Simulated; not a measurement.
# BeSe: LDA, GGA and meta-GGA on one cell

How much do pressure and electronic structure of BeSe hang on the functional? The cell is held and solved under LDA, PBEsol, r²SCAN. Some runs scale the volume too.

Program: an electronic-structure code. Level of theory: DFT, scalar-relativistic, functionals as named in each step. These are calculated values, not measurements.

## Step 1: The system as given

The structure is cubic, space group F-43m (No. 216). Conventional cell: a = 5.070 Å, b = 5.070 Å, c = 5.070 Å, α = 90.00°, β = 90.00°, γ = 90.00°. Be (site symmetry -43m) is surrounded by 4 Se at 2.20 Å. Se (site symmetry -43m) is surrounded by 4 Be at 2.20 Å.

Coordinates:

```xyz
2
Lattice="0.0000 2.5350 2.5350 2.5350 0.0000 2.5350 2.5350 2.5350 0.0000" Properties=species:S:1:pos:R:3 pbc="T T T"
Be    0.0000    0.0000    0.0000
Se    3.8025    3.8025    3.8025
```

Atoms are numbered in the order of the input: Be1, Se2.

## Step 2: LDA, LAPW

File input.yaml:

```yaml
crystal:
  lattice:
    - [0.0, 2.535, 2.535]
    - [2.535, 0.0, 2.535]
    - [2.535, 2.535, 0.0]
  atoms:
    - { symbol: Be, position: [0.0, 0.0, 0.0] }
    - { symbol: Se, position: [0.75, 0.75, 0.75] }
kpoints:
  mp_grid: { grid: [10, 10, 10] }
  band_path:
    path:
      - [0.0, 0.0, 0.0]
      - [-0.5, -0.5, 0.0]
      - [-0.375, -0.375, 0.25]
      - [-0.375, 0.0, 0.375]
      - [0.0, 0.0, 0.0]
      - [0.0, 0.0, 0.5]
      - [-0.5, -0.25, 0.25]
      - [-0.5, -0.5, 0.0]
    npoints: 5
scf:
  occupations: { method: fermi_dirac, width: 0.02 }
hamiltonian:
  xc: lda
  pseudopotentials: { kind: all_electron, lapw: { basis_error: 0.001 } }
output:
  forces: true
  stress: true
  eigenvalues: true
```

What it wrote (excerpt; [...] marks lines left out):

```text
LAPW: plane waves up to 8.247 Å⁻¹, error target 1.0e-3 eV per atom; small_component_spin mean_spin; Be in spheres of 0.906 Å, 4 of its electrons in bands, Dirac shells []; Se in spheres of 1.289 Å, 24 of its electrons in bands, Dirac shells []
[...]
Pseudopotentials: kind: all_electron
Pseudopotential: Be, LAPW, valence charge 4, Koelling and Harmon's equation, gaussian nucleus
Pseudopotential: Se, LAPW, valence charge 24, Koelling and Harmon's equation, gaussian nucleus
Functional definition: SPW92
[...]
Crystal: 2 atoms, lattice volume = 32.581 Å³
Basis set: ecut = 259.1022744666661 eV, 331 PW (Γ), exchange–correlation at level 2
Bands: 18, of which v1, the nominal top of the filled ones, is band 14 counted from 1 (13 counted from 0)
Symmetry: 24 space group operations
Space group: F-43m (ITA 216), of the structure as read, at distance tolerance 3.2e-5 Å
k-points: 47 of 1000 (time reversal used)
[...]
SCF iter   1: F=—  HF=-66439.202682 eV  |F-HF|=—  |Δ(HF+E_count)|=         —  Δρ=3.50e-2  dr2=4.87e-1  ethr=1.73e-3  ⟨swp⟩=2.0  Hψ=5674  notcnv=0
[...]
the basis was enlarged: its passes take 1.1 MiB over the memory plan, 1 of 1 planned eigensolver slots
SCF iter   5: F=-66439.019134 eV  HF=-66439.019135 eV  |F-HF|=8.20e-8  |Δ(HF+E_count)|=   1.54e-7  Δρ=8.16e-6  dr2=2.69e-8  ethr=1.71e-9  ⟨swp⟩=3.0  Hψ=2479  notcnv=0
[...]
NSCF: frozen V_eff on 36 k-points
SCF converged after 5 iterations
Free energy (F): -66439.019134 eV
[...]
E sigma→0 (E₀):  -66439.019134 eV
Fermi energy:    9.069958 eV
[...]
--- Forces (eV/Å), atoms counted from 1 ---
  atom   1  Be    -0.00000000     0.00000000     0.00000000
  atom   2  Se     0.00000000     0.00000000     0.00000000
[...]
--- Stress (GPa, compression-positive) ---
        0.576734       0.000000      -0.000000
        0.000000       0.576734       0.000000
       -0.000000       0.000000       0.576734
  P = ⅓ Tr σ = 0.5767 GPa (5.767 kbar)
--- Band table (eV; the first three rows and the last of 47) ---
  k-point 0: bands = ["-198.1957", "-138.2339", "-138.2339", "-138.2339", "-90.2470", "-39.0059", "-39.0059", "-39.0059", "-38.9982", "-38.9982", "-6.2491", "7.8765", "7.8765", "7.8765", "12.3635", "12.8272", "12.8272", "12.8272"]
[...]
```

It took 4.7 s on 1 thread, shared host.

This run gives: pressure 0.58 GPa; gap 2.39 eV, indirect from Γ to X.

## Step 3: LDA, PAW

Edit input.yaml of step 2 so:

```diff
@@ -25,3 +25,3 @@
   xc: lda
-  pseudopotentials: { kind: all_electron, lapw: { basis_error: 0.001 } }
+  pseudopotentials: { kind: paw }
 output:
@@ -30 +30,2 @@
   eigenvalues: true
+  efg: { contact_densities: true }
```

What it wrote (excerpt; [...] marks lines left out):

```text
[...]
Pseudopotentials: kind: paw
Pseudopotential: Be, paw, valence charge 2, recommended cutoff 420 eV (normal)
Pseudopotential: Se, paw, valence charge 16, recommended cutoff 420 eV (normal)
Functional definition: SPW92
[...]
Crystal: 2 atoms, lattice volume = 32.581 Å³
Basis set: ecut = 420 eV, 609 PW (Γ)
Bands: 13, of which v1, the nominal top of the filled ones, is band 9 counted from 1 (8 counted from 0)
Symmetry: 24 space group operations
Space group: F-43m (ITA 216), of the structure as read, at distance tolerance 3.2e-5 Å
k-points: 47 of 1000 (time reversal used)
[...]
SCF iter   1: F=—  HF=-5473.137227 eV  |F-HF|=—  |Δ(HF+E_count)|=         —  Δρ=4.66e-3  dr2=3.92e-3  ethr=1.77e-3  ⟨swp⟩=6.1  Hψ=3773  notcnv=0
[...]
Fermi energy:    8.502488 eV
[...]
--- Forces (eV/Å), atoms counted from 1 ---
  atom   1  Be    -0.00000000    -0.00000000     0.00000000
  atom   2  Se     0.00000000     0.00000000     0.00000000
[...]
--- Stress (GPa, compression-positive) ---
        0.577387       0.000000      -0.000000
        0.000000       0.577387       0.000000
       -0.000000       0.000000       0.577387
  P = ⅓ Tr σ = 0.5774 GPa (5.774 kbar)
--- PAW observables at the nuclei: V_zz in 10²¹ V/m², potentials from the cell's mean, atoms counted from 1 ---
  atom   1  Be V_zz =    -0.000000   η = 0.0000   by run symmetry: forbidden
            electrostatic potential = -242.345634 V   contact ρ = 232.284220 e/Å³
  atom   2  Se V_zz =    -0.000000   η = 0.0000   by run symmetry: forbidden
            electrostatic potential = -4709.717067 V   contact ρ = 261609.969444 e/Å³
--- Band table (eV; the first three rows and the last of 47) ---
  k-point 0: bands = ["-39.6134", "-39.6134", "-39.6134", "-39.6060", "-39.6060", "-6.8169", "7.3089", "7.3089", "7.3089", "11.7946", "12.2591", "12.2591", "12.2591"]
[...]
```

Run time: 2 s. Hardware: 1 thread, shared host.

Read from it: pressure 0.58 GPa; gap 2.39 eV, indirect from Γ to X.

## Step 4: PBEsol, LAPW

Edit input.yaml of step 3 so:

```diff
@@ -24,4 +24,4 @@
 hamiltonian:
-  xc: lda
-  pseudopotentials: { kind: paw }
+  xc: pbesol
+  pseudopotentials: { kind: all_electron, lapw: { basis_error: 0.001 } }
 output:
@@ -30,2 +30 @@
   eigenvalues: true
-  efg: { contact_densities: true }
```

What it wrote (excerpt; [...] marks lines left out):

```text
LAPW: plane waves up to 8.236 Å⁻¹, error target 1.0e-3 eV per atom; small_component_spin mean_spin; Be in spheres of 0.906 Å, 4 of its electrons in bands, Dirac shells []; Se in spheres of 1.290 Å, 24 of its electrons in bands, Dirac shells []
[...]
Pseudopotentials: kind: all_electron
Pseudopotential: Be, LAPW, valence charge 4, Koelling and Harmon's equation, gaussian nucleus
Pseudopotential: Se, LAPW, valence charge 24, Koelling and Harmon's equation, gaussian nucleus
Functional definition: PBEsol
[...]
Crystal: 2 atoms, lattice volume = 32.581 Å³
Basis set: ecut = 258.4148571475001 eV, 331 PW (Γ), exchange–correlation at level 2
Bands: 18, of which v1, the nominal top of the filled ones, is band 14 counted from 1 (13 counted from 0)
Symmetry: 24 space group operations
Space group: F-43m (ITA 216), of the structure as read, at distance tolerance 3.2e-5 Å
[...]
SCF iter   6: F=-66481.909202 eV  HF=-66481.909202 eV  |F-HF|=2.79e-8  |Δ(HF+E_count)|=   1.80e-7  Δρ=7.98e-6  dr2=1.39e-8  ethr=6.88e-10  ⟨swp⟩=3.0  Hψ=2519  notcnv=0
[...]
NSCF: frozen V_eff on 36 k-points
SCF converged after 6 iterations
Free energy (F): -66481.909202 eV
[...]
E sigma→0 (E₀):  -66481.909202 eV
Fermi energy:    9.230521 eV
[...]
--- Forces (eV/Å), atoms counted from 1 ---
  atom   1  Be    -0.00000000     0.00000000    -0.00000000
  atom   2  Se     0.00000000     0.00000000    -0.00000000
[...]
--- Stress (GPa, compression-positive) ---
        2.927464      -0.000000      -0.000000
       -0.000000       2.927464       0.000000
       -0.000000       0.000000       2.927464
  P = ⅓ Tr σ = 2.9275 GPa (29.275 kbar)
--- Band table (eV; the first three rows and the last of 47) ---
  k-point 0: bands = ["-198.6424", "-138.3082", "-138.3082", "-138.3082", "-90.7725", "-38.7570", "-38.7570", "-38.7570", "-38.7496", "-38.7496", "-6.0826", "8.0369", "8.0369", "8.0369", "12.5808", "13.0187", "13.0187", "13.0187"]
[...]
```

Wall time 4.9 s (1 thread, shared host).

This run gives: pressure 2.93 GPa; gap 2.39 eV, indirect from Γ to X.

## Step 5: PBEsol, PAW

Edit input.yaml of step 4 so:

```diff
@@ -25,3 +25,3 @@
   xc: pbesol
-  pseudopotentials: { kind: all_electron, lapw: { basis_error: 0.001 } }
+  pseudopotentials: { kind: paw }
 output:
@@ -30 +30,2 @@
   eigenvalues: true
+  efg: { contact_densities: true }
```

What it wrote (excerpt; [...] marks lines left out):

```text
[...]
Pseudopotentials: kind: paw
Pseudopotential: Be, paw, valence charge 2, recommended cutoff 420 eV (normal)
Pseudopotential: Se, paw, valence charge 16, recommended cutoff 420 eV (normal)
Functional definition: PBEsol
[...]
Crystal: 2 atoms, lattice volume = 32.581 Å³
Basis set: ecut = 420 eV, 609 PW (Γ), exchange–correlation on 48×48×48 points (8 copies of the dense FFT grid, shifted against one another)
Bands: 13, of which v1, the nominal top of the filled ones, is band 9 counted from 1 (8 counted from 0)
Symmetry: 24 space group operations
Space group: F-43m (ITA 216), of the structure as read, at distance tolerance 3.2e-5 Å
k-points: 47 of 1000 (time reversal used)
[...]
SCF iter   1: F=—  HF=-5516.152797 eV  |F-HF|=—  |Δ(HF+E_count)|=         —  Δρ=2.17e-3  dr2=2.17e-3  ethr=1.77e-3  ⟨swp⟩=6.3  Hψ=3769  notcnv=0
[...]
--- Forces (eV/Å), atoms counted from 1 ---
  atom   1  Be    -0.00000000     0.00000000     0.00000000
  atom   2  Se     0.00000000     0.00000000     0.00000000
[...]
--- Stress (GPa, compression-positive) ---
        2.943224       0.000000      -0.000000
        0.000000       2.943224       0.000000
       -0.000000       0.000000       2.943224
  P = ⅓ Tr σ = 2.9432 GPa (29.432 kbar)
--- PAW observables at the nuclei: V_zz in 10²¹ V/m², potentials from the cell's mean, atoms counted from 1 ---
  atom   1  Be V_zz =    +0.000000   η = 0.0000   by run symmetry: forbidden
            electrostatic potential = -242.250345 V   contact ρ = 235.727338 e/Å³
  atom   2  Se V_zz =    -0.000000   η = 0.0000   by run symmetry: forbidden
            electrostatic potential = -4709.615401 V   contact ρ = 262381.533449 e/Å³
--- Band table (eV; the first three rows and the last of 47) ---
  k-point 0: bands = ["-39.3299", "-39.3299", "-39.3299", "-39.3225", "-39.3225", "-6.6472", "7.4730", "7.4730", "7.4730", "12.0153", "12.4543", "12.4543", "12.4543"]
[...]
```

Run time: 2.2 s. Hardware: 1 thread, shared host.

In short: pressure 2.94 GPa; gap 2.39 eV, indirect from Γ to X.

## Step 6: r²SCAN, LAPW

Edit input.yaml of step 5 so:

```diff
@@ -24,4 +24,4 @@
 hamiltonian:
-  xc: pbesol
-  pseudopotentials: { kind: paw }
+  xc: r2scan
+  pseudopotentials: { kind: all_electron, lapw: { basis_error: 0.001 } }
 output:
@@ -30,2 +30 @@
   eigenvalues: true
-  efg: { contact_densities: true }
```

What it wrote (excerpt; [...] marks lines left out):

```text
LAPW: plane waves up to 8.233 Å⁻¹, error target 1.0e-3 eV per atom; small_component_spin mean_spin; Be in spheres of 0.906 Å, 4 of its electrons in bands, Dirac shells []; Se in spheres of 1.290 Å, 24 of its electrons in bands, Dirac shells []
[...]
Pseudopotentials: kind: all_electron
Pseudopotential: Be, LAPW, valence charge 4, Koelling and Harmon's equation, gaussian nucleus
Pseudopotential: Se, LAPW, valence charge 24, Koelling and Harmon's equation, gaussian nucleus
Functional definition: r2SCAN
[...]
Crystal: 2 atoms, lattice volume = 32.581 Å³
Basis set: ecut = 258.27152095518653 eV, 331 PW (Γ), exchange–correlation at level 3
Bands: 18, of which v1, the nominal top of the filled ones, is band 14 counted from 1 (13 counted from 0)
Symmetry: 24 space group operations
Space group: F-43m (ITA 216), of the structure as read, at distance tolerance 3.2e-5 Å
[...]
SCF iter   7: F=-66541.462150 eV  HF=-66541.462150 eV  |F-HF|=3.24e-8  |Δ(HF+E_count)|=   3.66e-8  Δρ=8.02e-6  dr2=2.09e-8  dr2_τ=5.01e-10  ethr=3.28e-9  ⟨swp⟩=3.0  Hψ=2485  notcnv=0
[...]
NSCF: frozen V_eff on 36 k-points
SCF converged after 7 iterations
Free energy (F): -66541.462150 eV
[...]
E sigma→0 (E₀):  -66541.462150 eV
Fermi energy:    9.376456 eV
[...]
--- Forces (eV/Å), atoms counted from 1 ---
  atom   1  Be    -0.00000000     0.00000000    -0.00000000
  atom   2  Se     0.00000000    -0.00000000     0.00000000
[...]
--- Stress (GPa, compression-positive) ---
        4.820529      -0.000000      -0.000000
       -0.000000       4.820529       0.000000
       -0.000000       0.000000       4.820529
  P = ⅓ Tr σ = 4.8205 GPa (48.205 kbar)
--- Band table (eV; the first three rows and the last of 47) ---
  k-point 0: bands = ["-204.6756", "-142.2078", "-142.2078", "-142.2078", "-94.1893", "-39.6701", "-39.6701", "-39.6701", "-39.6605", "-39.6605", "-6.7606", "7.8738", "7.8738", "7.8738", "13.3486", "13.4521", "13.4521", "13.4521"]
[...]
```

It took 6.4 s on 1 thread, shared host.

This run gives: pressure 4.82 GPa; gap 3.01 eV, indirect from Γ to X.

## Step 7: r²SCAN, PAW

Edit input.yaml of step 6 so:

```diff
@@ -25,3 +25,3 @@
   xc: r2scan
-  pseudopotentials: { kind: all_electron, lapw: { basis_error: 0.001 } }
+  pseudopotentials: { kind: paw }
 output:
@@ -30 +30,2 @@
   eigenvalues: true
+  efg: { contact_densities: true }
```

What it wrote (excerpt; [...] marks lines left out):

```text
[...]
Pseudopotentials: kind: paw
Pseudopotential: Be, paw, valence charge 2, recommended cutoff 500 eV (meta_gga)
Pseudopotential: Se, paw, valence charge 16, recommended cutoff 500 eV (meta_gga)
Functional definition: r2SCAN
[...]
Crystal: 2 atoms, lattice volume = 32.581 Å³
Basis set: ecut = 500 eV, 869 PW (Γ), exchange–correlation on 108×108×108 points (64 copies of the dense FFT grid, shifted against one another)
Bands: 13, of which v1, the nominal top of the filled ones, is band 9 counted from 1 (8 counted from 0)
Symmetry: 24 space group operations
Space group: F-43m (ITA 216), of the structure as read, at distance tolerance 3.2e-5 Å
k-points: 47 of 1000 (time reversal used)
[...]
SCF iter   1: F=—  HF=-5573.259242 eV  |F-HF|=—  |Δ(HF+E_count)|=         —  Δρ=5.30e-3  dr2=1.35e-2  dr2_τ=2.80e-2  ethr=1.77e-3  ⟨swp⟩=6.0  Hψ=3779  notcnv=0
[...]
--- Forces (eV/Å), atoms counted from 1 ---
  atom   1  Be    -0.00000000     0.00000000     0.00000000
  atom   2  Se     0.00000000     0.00000000     0.00000000
[...]
--- Stress (GPa, compression-positive) ---
        4.772203      -0.000000      -0.000000
        0.000000       4.772203       0.000000
       -0.000000       0.000000       4.772203
  P = ⅓ Tr σ = 4.7722 GPa (47.722 kbar)
--- PAW observables at the nuclei: V_zz in 10²¹ V/m², potentials from the cell's mean, atoms counted from 1 ---
  atom   1  Be V_zz =    +0.000000   η = 0.0000   by run symmetry: forbidden
            electrostatic potential = -241.841052 V   contact ρ = 237.687609 e/Å³
  atom   2  Se V_zz =    -0.000000   η = 0.0000   by run symmetry: forbidden
            electrostatic potential = -4710.299066 V   contact ρ = 262642.074233 e/Å³
--- Band table (eV; the first three rows and the last of 47) ---
  k-point 0: bands = ["-40.1556", "-40.1556", "-40.1556", "-40.1462", "-40.1462", "-7.3172", "7.3188", "7.3188", "7.3188", "12.7918", "12.8986", "12.8986", "12.8986"]
[...]
```

It took 4 s on 1 thread, shared host.

In short: pressure 4.77 GPa; gap 3.01 eV, indirect from Γ to X.

## Step 8: r²SCAN, LAPW, volume × 1.04

File input.yaml:

```yaml
crystal:
  lattice:
    - [0.0, 2.5683590887, 2.5683590887]
    - [2.5683590887, 0.0, 2.5683590887]
    - [2.5683590887, 2.5683590887, 0.0]
  atoms:
    - { symbol: Be, position: [0.0, 0.0, 0.0] }
    - { symbol: Se, position: [0.75, 0.75, 0.75] }
kpoints:
  mp_grid: { grid: [10, 10, 10] }
scf:
  occupations: { method: fermi_dirac, width: 0.02 }
hamiltonian:
  xc: r2scan
  pseudopotentials: { kind: all_electron, lapw: { basis_error: 0.001 } }
output:
  forces: true
  stress: true
  eigenvalues: true
```

What it wrote (excerpt; [...] marks lines left out):

```text
LAPW: plane waves up to 8.085 Å⁻¹, error target 1.0e-3 eV per atom; small_component_spin mean_spin; Be in spheres of 0.918 Å, 4 of its electrons in bands, Dirac shells []; Se in spheres of 1.306 Å, 24 of its electrons in bands, Dirac shells []
[...]
Pseudopotentials: kind: all_electron
Pseudopotential: Be, LAPW, valence charge 4, Koelling and Harmon's equation, gaussian nucleus
Pseudopotential: Se, LAPW, valence charge 24, Koelling and Harmon's equation, gaussian nucleus
Functional definition: r2SCAN
[...]
Crystal: 2 atoms, lattice volume = 33.884 Å³
Basis set: ecut = 249.05972935413703 eV, 307 PW (Γ), exchange–correlation at level 3
Bands: 18, of which v1, the nominal top of the filled ones, is band 14 counted from 1 (13 counted from 0)
Symmetry: 24 space group operations
Space group: F-43m (ITA 216), of the structure as read, at distance tolerance 3.2e-5 Å
[...]
SCF iter   7: F=-66541.486356 eV  HF=-66541.486356 eV  |F-HF|=3.01e-8  |Δ(HF+E_count)|=   8.10e-8  Δρ=7.81e-6  dr2=2.18e-8  dr2_τ=3.54e-10  ethr=3.51e-9  ⟨swp⟩=2.9  Hψ=2477  notcnv=0
[...]
SCF converged after 7 iterations
Free energy (F): -66541.486356 eV
[...]
E sigma→0 (E₀):  -66541.486356 eV
Fermi energy:    8.870497 eV
[...]
--- Forces (eV/Å), atoms counted from 1 ---
  atom   1  Be    -0.00000000     0.00000000     0.00000000
  atom   2  Se     0.00000000    -0.00000000    -0.00000000
[...]
--- Stress (GPa, compression-positive) ---
        1.256638       0.000000       0.000000
        0.000000       1.256638       0.000000
        0.000000       0.000000       1.256638
  P = ⅓ Tr σ = 1.2566 GPa (12.566 kbar)
--- Band table (eV; the first three rows and the last of 47) ---
  k-point 0: bands = ["-205.1601", "-142.6917", "-142.6917", "-142.6917", "-94.8451", "-40.1506", "-40.1506", "-40.1506", "-40.1419", "-40.1419", "-7.0366", "7.3241", "7.3241", "7.3241", "12.4795", "12.9166", "12.9166", "12.9166"]
[...]
```

Run time: 5.6 s. Hardware: 1 thread, shared host.

Read from it: pressure 1.26 GPa; gap on the k mesh 3.09 eV.

## Step 9: r²SCAN, PAW, volume × 1.04

Edit input.yaml of step 8 so:

```diff
@@ -14,3 +14,3 @@
   xc: r2scan
-  pseudopotentials: { kind: all_electron, lapw: { basis_error: 0.001 } }
+  pseudopotentials: { kind: paw }
 output:
@@ -19 +19,2 @@
   eigenvalues: true
+  efg: { contact_densities: true }
```

What it wrote (excerpt; [...] marks lines left out):

```text
[...]
Pseudopotentials: kind: paw
Pseudopotential: Be, paw, valence charge 2, recommended cutoff 500 eV (meta_gga)
Pseudopotential: Se, paw, valence charge 16, recommended cutoff 500 eV (meta_gga)
Functional definition: r2SCAN
[...]
Crystal: 2 atoms, lattice volume = 33.884 Å³
Basis set: ecut = 500 eV, 869 PW (Γ), exchange–correlation on 108×108×108 points (64 copies of the dense FFT grid, shifted against one another)
Bands: 13, of which v1, the nominal top of the filled ones, is band 9 counted from 1 (8 counted from 0)
Symmetry: 24 space group operations
Space group: F-43m (ITA 216), of the structure as read, at distance tolerance 3.2e-5 Å
k-points: 47 of 1000 (time reversal used)
[...]
SCF iter   1: F=—  HF=-5573.286101 eV  |F-HF|=—  |Δ(HF+E_count)|=         —  Δρ=5.21e-3  dr2=1.38e-2  dr2_τ=2.49e-2  ethr=1.77e-3  ⟨swp⟩=6.0  Hψ=3772  notcnv=0
[...]
--- Forces (eV/Å), atoms counted from 1 ---
  atom   1  Be    -0.00000000     0.00000000    -0.00000000
  atom   2  Se     0.00000000     0.00000000     0.00000000
[...]
--- Stress (GPa, compression-positive) ---
        1.209126       0.000000      -0.000000
       -0.000000       1.209126       0.000000
       -0.000000       0.000000       1.209126
  P = ⅓ Tr σ = 1.2091 GPa (12.091 kbar)
--- PAW observables at the nuclei: V_zz in 10²¹ V/m², potentials from the cell's mean, atoms counted from 1 ---
  atom   1  Be V_zz =    +0.000000   η = 0.0000   by run symmetry: forbidden
            electrostatic potential = -241.121512 V   contact ρ = 237.638334 e/Å³
  atom   2  Se V_zz =    -0.000000   η = 0.0000   by run symmetry: forbidden
            electrostatic potential = -4709.790816 V   contact ρ = 262642.774959 e/Å³
--- Band table (eV; the first three rows and the last of 47) ---
  k-point 0: bands = ["-40.6161", "-40.6161", "-40.6161", "-40.6077", "-40.6077", "-7.5719", "6.7901", "6.7901", "6.7901", "11.9440", "12.3839", "12.3839", "12.3839"]
[...]
```

It took 3.1 s on 1 thread, shared host.

This run gives: pressure 1.21 GPa; gap on the k mesh 3.09 eV.

## Step 10: Functionals side by side

| run | pressure (GPa) | gap on the k mesh (eV) | SCF cycles, all passes |
| --- | --- | --- | --- |
| LDA, LAPW | 0.58 | 2.39 | 5 |
| LDA, PAW | 0.58 | 2.39 | 6 |
| PBEsol, LAPW | 2.93 | 2.39 | 6 |
| PBEsol, PAW | 2.94 | 2.39 | 6 |
| r²SCAN, LAPW | 4.82 | 3.01 | 7 |
| r²SCAN, PAW | 4.77 | 3.01 | 6 |
| r²SCAN, LAPW, volume × 1.04 | 1.26 | 3.09 | 7 |
| r²SCAN, PAW, volume × 1.04 | 1.21 | 3.09 | 6 |

Highest filled and lowest empty level at the labelled points (eV from each run's valence-band top):

| point | LDA top | LDA bottom | PBEsol top | PBEsol bottom | r²SCAN top | r²SCAN bottom |
| --- | --- | --- | --- | --- | --- | --- |
| Γ | 0.00 | 4.49 | 0.00 | 4.54 | 0.00 | 5.47 |
| X | -2.82 | 2.39 | -2.83 | 2.39 | -2.89 | 3.01 |
| U | -2.36 | 3.60 | -2.37 | 3.60 | -2.41 | 4.21 |
| K | -2.36 | 3.60 | -2.37 | 3.60 | -2.41 | 4.21 |
| Γ | 0.00 | 4.49 | 0.00 | 4.54 | 0.00 | 5.47 |
| L | -1.14 | 4.41 | -1.14 | 4.42 | -1.17 | 5.10 |
| W | -3.53 | 6.08 | -3.55 | 6.07 | -3.56 | 6.68 |
| X | -2.82 | 2.39 | -2.83 | 2.39 | -2.89 | 3.01 |

## Step 11: Summary of results

| quantity | value |
| --- | --- |
| pressure, LDA (LAPW) | 0.58 GPa |
| pressure, PBEsol (LAPW) | 2.93 GPa |
| pressure, r²SCAN (LAPW) | 4.82 GPa |
| pressure, r²SCAN, LAPW, volume × 1.04 | 1.26 GPa |
| gap, LDA | 2.39 eV |
| gap, PBEsol | 2.39 eV |
| gap, r²SCAN | 3.01 eV |

In words: At the same cell the pressure rises in the order LDA (0.6 GPa) < PBEsol (2.9 GPa) < r²SCAN (4.8 GPa) (LAPW): the lower it is, the smaller the cell that the functional wants. Gaps: LDA 2.39, PBEsol 2.39, r²SCAN 3.01 eV. These are Kohn-Sham gaps; semilocal ones mostly lie below the measured gap. A straight line through the two r²SCAN volumes puts zero pressure near 17.17 Å³/atom. Over the pairs set side by side here (LDA, PBEsol, r²SCAN, r²SCAN), PAW stays within 0.05 GPa of LAPW.
